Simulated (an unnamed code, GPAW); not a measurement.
InGaP₂: GLLB-SC, run from Python

These are simulated results from GPAW 26.7.0, not measurements. The cell began as a database structure and was relaxed with r2SCAN in plane waves (unnamed code). It may be hypothetical. All runs are without spin polarisation.

It is trigonal, R3m (No. 160); conventional cell a = 4.015 Å, c = 19.755 Å, 22.98 Å³ an atom. In has 4 P at 2.50–2.55 Å; Ga has 4 P at 2.35–2.43 Å; P has 1 Ga at 2.35 Å and 3 In at 2.50 Å; P has 3 Ga at 2.43 Å and 1 In at 2.55 Å.

GLLB-SC is a model potential. Its fundamental gap is the Kohn-Sham gap plus a derivative discontinuity, which the script evaluates at the band edges among the listed k points. Its total energy isn't variational and serves nothing here.

The script, run.py:

```python
import json
from ase import Atoms
from gpaw import GPAW, PW, FermiDirac

atoms = Atoms(['In', 'Ga', 'P', 'P'],
              cell=[[2.007425, 1.158987, 6.584858], [-2.007425, 1.158987, 6.584858], [-0.0, -2.317974, 6.584858]],
              scaled_positions=[[0.500581, 0.500581, 0.500581], [0.00022, 0.00022, 0.00022], [0.119322, 0.119322, 0.119322], [0.629876, 0.629876, 0.629876]],
              pbc=True)
calc = GPAW(mode=PW(400), xc='GLLBSC', kpts={'size': (6, 6, 6), 'gamma': True},
            occupations=FermiDirac(0.02), maxiter=100, legacy_gpaw=True, txt='gpaw.txt')
atoms.calc = calc
res = {'energy': atoms.get_potential_energy(force_consistent=True)}
res['electrons'] = calc.get_number_of_electrons()
res['k'] = calc.get_ibz_k_points().tolist()
res['levels'] = [calc.get_eigenvalues(kpt=i).tolist() for i in range(len(res['k']))]
points = [[0.0, 0.0, 0.0], [-0.5, -0.5, -0.5], [-0.5, -0.187319, -0.812681], [-0.187319, 0.187319, -0.5], [0.0, 0.0, -0.5], [0.0, 0.34366, -0.34366], [-0.34366, 0.0, -0.65634], [-0.5, 0.0, -0.5]]
bands = calc.fixed_density(kpts=points, symmetry='off', nbands=round(res['electrons']) // 2 + 6, convergence={'bands': -2}, txt='bands.txt')
res['points'] = [bands.get_eigenvalues(kpt=i).tolist() for i in range(len(points))]
homo, lumo = bands.get_homo_lumo()
potential = calc.hamiltonian.xc.response.calculate_discontinuity_potential(homo, lumo)
res['discontinuity'] = bands.hamiltonian.xc.response.calculate_discontinuity(potential)
json.dump(res, open('results.json', 'w'))
print('free energy (eV):', round(res['energy'], 5))
```

Command: `python run.py`.

The log gpaw.txt, trimmed of paths, versions and times, then the last line on the terminal. An iter line gives the energy in eV and the logarithms of the changes of orbitals (plane waves alone) and density (c: converged):

```
___ ___ ___ _ _ _
 |   |   |_  | | | |

 | | | | | . | | | |

 |__ |  _|___|_____|  26.7.0
 |___|_|

Input parameters:
  kpts: {gamma: True,
         size: (6, 6, 6)}
  maxiter: 100
  mode: {ecut: 400.0,
         name: pw}
  occupations: {fixmagmom: False,
                name: fermi-dirac,
                width: 0.02}
  xc: GLLBSC

System changes: positions, numbers, cell, pbc, initial_charges, initial_magmoms

Initialize ...

species:
  In:
    name:    Indium
    Z:       49.0
    valence: 13
    core:    36
    charge:  0.0  # [|e|]
    compensation charges:
      type: gauss
      rc: 0.36  # [Å]
      lmax: 2
    cutoffs:
      filter: 2.09  # [Å]
      core: 2.48  # [Å]
    projectors
    | kind |    occ | energy [eV] | rcut [Å] |

    |------|--------|-------------|----------|

    |   5s |  2.000 |      -8.515 |    1.185 |

    |   5p |  1.000 |      -2.998 |    1.244 |

    |   4d | 10.000 |     -19.723 |    1.148 |

    |    s |        |      18.697 |    1.185 |

    |    p |        |      24.213 |    1.244 |

    |    d |        |       7.489 |    1.148 |

    Using partial waves for In as LCAO basis

  Ga:
    name:    Gallium
    Z:       31.0
    valence: 3
    core:    28
    charge:  0.0  # [|e|]
    compensation charges:
      type: gauss
      rc: 0.37  # [Å]
      lmax: 2
    cutoffs:
      filter: 2.06  # [Å]
      core: 4.02  # [Å]
    projectors
    | kind |    occ | energy [eV] | rcut [Å] |

    |------|--------|-------------|----------|

    |   4s |  2.000 |      -9.380 |    1.164 |

    |   4p |  1.000 |      -3.146 |    1.164 |

    |    s |        |      17.831 |    1.164 |

    |    p |        |      24.065 |    1.164 |

    |    d |        |       0.000 |    1.164 |

    Using partial waves for Ga as LCAO basis

  P:
    name:    Phosphorus
    Z:       15.0
    valence: 5
    core:    10
    charge:  0.0  # [|e|]
    compensation charges:
      type: gauss
      rc: 0.30  # [Å]
      lmax: 2
    cutoffs:
      filter: 1.69  # [Å]
      core: 1.81  # [Å]
    projectors
    | kind |    occ | energy [eV] | rcut [Å] |

    |------|--------|-------------|----------|

    |   3s |  2.000 |     -16.108 |    0.953 |

    |   3p |  3.000 |      -7.835 |    0.953 |

    |    s |        |      11.103 |    0.953 |

    |    p |        |      19.376 |    0.953 |

    |    d |        |       0.000 |    0.953 |

    Using partial waves for P as LCAO basis

Reference energy: -231318.905862  # eV

Spin-paired calculation

Convergence criteria:
 Maximum [total energy] change in last 3 cyles: 0.0005 eV / valence electron
 Maximum integral of absolute [dens]ity change: 0.0001 electrons / valence electron
 Maximum integral of absolute [eigenst]ate change: 4e-08 eV^2 / valence electron
 Maximum number of scf [iter]ations: 100
 (Square brackets indicate name in SCF output, whereas a 'c' in
 the SCF output indicates the quantity has converged.)

Symmetries present (total): 2

  ( 1  0  0)  ( 0  1  0)
  ( 0  1  0)  ( 1  0  0)
  ( 0  0  1)  ( 0  0  1)

216 k-points: 6 x 6 x 6 Monkhorst-Pack grid + [1/12,1/12,1/12]
68 k-points in the irreducible part of the Brillouin zone
       k-points in crystal coordinates                weights
   0:     0.00000000    0.00000000    0.00000000          1/216
   1:     0.00000000    0.00000000    0.16666667          2/216
   2:     0.00000000    0.00000000    0.33333333          2/216
   3:     0.00000000    0.00000000    0.50000000          1/216
   4:     0.16666667   -0.16666667    0.00000000          2/216
   5:     0.16666667   -0.16666667    0.16666667          4/216
   6:     0.16666667   -0.16666667    0.33333333          4/216
   7:     0.16666667   -0.16666667    0.50000000          2/216
   8:     0.16666667    0.00000000   -0.33333333          4/216
   9:     0.16666667    0.00000000   -0.16666667          4/216
          ...
  67:     0.50000000    0.50000000    0.50000000          1/216

Wave functions: Plane wave expansion
  Cutoff energy: 400.000 eV
  Number of coefficients (min, max): 1650, 1701
  Pulay-stress correction: 0.000000 eV/Ang^3 (de/decut=0.000000)
  Using FFTW library
  ScaLapack parameters: grid=1x1, blocksize=None
  Wavefunction extrapolation:
    Improved wavefunction reuse through dual PAW basis

Occupation numbers: Fermi-Dirac:
  width: 0.0200  # eV

Eigensolver
   Davidson(niter=2)

Densities:
  Coarse grid: 35*35*35 grid
  Fine grid: 70*70*70 grid
  Total Charge: 0.000000

Density mixing:
  Method: separate
  Backend: msr1
  Linear mixing parameter: 0.05
  old densities: 10
  Width of damping distribution: 1.1
  Damping of long wavelength oscillations: 20

Hamiltonian:
  XC and Coulomb potentials evaluated on a 70*70*70 grid
  Using the GLLBSC Exchange-Correlation functional
  External potential:
    NoExternalPotential

XC parameters: GLLBSC functional being used consists of
  -----------------------------------------------------------------------
  | Weight | Module     | Description                                   |

  -----------------------------------------------------------------------
  |  1.000 | SCREENING  | GGA_X_PBE_SOL with 2 nearest neighbor stencil |

  |  1.000 | RESPONSE   | eps=0.0500 eV                                 |

  |  1.000 | XC         | GGA_C_PBE_SOL with 2 nearest neighbor stencil |

  -----------------------------------------------------------------------

Total number of cores used: 1

Number of atoms: 4
Number of atomic orbitals: 21
Number of bands in calculation: 20
Number of valence electrons: 26
Bands to converge: occupied

... initialized

Initializing position-dependent things.

Density initialized from atomic densities
Creating initial wave functions:
  20 bands from LCAO basis set
Positions:
   0 In     0.000000    0.000000    9.888764    ( 0.0000,  0.0000,  0.0000)
   1 Ga     0.000000    0.000000    0.004346    ( 0.0000,  0.0000,  0.0000)
   2 P      0.000000    0.000000    2.357155    ( 0.0000,  0.0000,  0.0000)
   3 P     -0.000000   -0.000000   12.442932    ( 0.0000,  0.0000,  0.0000)

Unit cell:
           periodic     x           y           z      points  spacing
  1. axis:    yes    2.007425    1.158987    6.584858    35     0.0978
  2. axis:    yes   -2.007425    1.158987    6.584858    35     0.0978
  3. axis:    yes   -0.000000   -2.317974    6.584858    35     0.0978

  Lengths:   6.980928   6.980928   6.980928
  Angles:   33.423674  33.423674  33.423682

Effective grid spacing dv^(1/3) = 0.1289

iter:   1   -20.296033
iter:   2   -19.880125   -1.27  -0.90
iter:   3   -19.013991   -1.63  -0.93
iter:   4   -18.857752   -1.82  -1.27
iter:   5   -18.840559   -2.90  -1.46
iter:   6   -18.807035   -3.12  -1.67
iter:   7   -18.793423   -3.43  -1.97
iter:   8   -18.776418   -3.43  -1.93
iter:   9   -18.774810   -4.23  -2.36
iter:  10   -18.769567c  -4.63  -2.56
iter:  11   -18.762861c  -4.88  -2.95
iter:  12   -18.761637c  -5.87  -3.44
iter:  13   -18.761042c  -6.65  -3.90
iter:  14   -18.760525c  -7.21  -4.23c
iter:  15   -18.760478c  -7.85c -4.84c

Converged after 15 iterations.

Energy contributions relative to reference atoms: (reference = -231318.905862)

Kinetic:        +59.941367
Potential:      -53.719247
External:        +0.000000
XC:             -25.491470
Entropy (-ST):   -0.000000
Local:           +0.508872
SIC:             +0.000000
--------------------------
Free energy:    -18.760478
Extrapolated:   -18.760478

GLLBSC response reference energy: 4.20779 eV (from HOMO)

Showing only first 2 kpts
 Kpt  Band  Eigenvalues  Occupancy
  0    11      4.20765    2.00000
  0    12      4.20768    2.00000
  0    13      5.24275    0.00000
  0    14      6.19369    0.00000

  1    11      3.64190    2.00000
  1    12      3.69159    2.00000
  1    13      6.50661    0.00000
  1    14      7.20425    0.00000

Fermi level: 4.74043

Gap: 1.035 eV
Transition (v -> c):
  (s=0, k=0, n=12, [0.00, 0.00, 0.00]) -> (s=0, k=0, n=13, [0.00, 0.00, 0.00])
No difference between direct/indirect transitions

free energy (eV): -18.76048
```

The gap in the log is over the mesh alone; results.json adds the listed points. GLLB-SC gives a gap of 1.42 eV (1.035 eV Kohn-Sham over the listed points plus 0.383 eV discontinuity). On the same cell, plane-wave PBE (unnamed code, 8×8×8 k points and the special points) gives a gap of 0.68 eV and r2SCAN a gap of 1.08 eV; on shared hosts these took about 18 and 42 core-seconds on the 4-atom cell. Semilocal gaps usually lie below measured ones.

Spin-orbit coupling is left out, which matters wherever the heavy atoms make up the band edges.
